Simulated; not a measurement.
Input of a run:

The input input.yaml:

```yaml
crystal:
  lattice:
    - [3.168, 0.0, 0.0]
    - [0.0, 3.168, 0.0]
    - [0.0, 0.0, 3.29472]
  atoms:
    - { symbol: Ag, position: [0.5, 0.5, 0.5] }
    - { symbol: Li, position: [0.0, 0.0, 0.0] }
hamiltonian:
  xc: pbe
  pseudopotentials: { kind: paw }
kpoints:
  mp_grid: { grid: [8, 8, 8] }
scf:
  occupations: { method: fermi_dirac, width: 0.05 }
output:
  forces: true
  stress: true
  eigenvalues: true
relax:
  f_tol: 0.01
  max_steps: 40
```

Potentials or basis: built-in PAW.

Launch:

```console
$ dft run input.yaml --threads 2 --pin off --max-ram 5632MiB --backend cpu --events-out ev --progress --plain --runs-dir out
```

Q: Predict the band gap on the k mesh.

A: None (metal or under the smearing width).

Final structure:
```cif
data_structure
_symmetry_space_group_name_H-M 'P 1'
_symmetry_Int_Tables_number 1
_cell_length_a 3.1680
_cell_length_b 3.1680
_cell_length_c 3.2947
_cell_angle_alpha 90.000
_cell_angle_beta 90.000
_cell_angle_gamma 90.000
_cell_volume 33.07
loop_
_atom_site_label
_atom_site_type_symbol
_atom_site_fract_x
_atom_site_fract_y
_atom_site_fract_z
_atom_site_occupancy
Ag1 Ag 0.50000 0.50000 0.50000 1
Li1 Li 0.00000 0.00000 0.00000 1
```

Caveat: the relaxation stopped at its first step, so nothing moved.

Time and hardware: the PBE relaxation behind this (2 atoms in its input) took 1.2 s on 2 threads of Arm Neoverse V2, with a peak memory of 0.32 GiB. The host was shared, so the time is rough. The program was a development build.
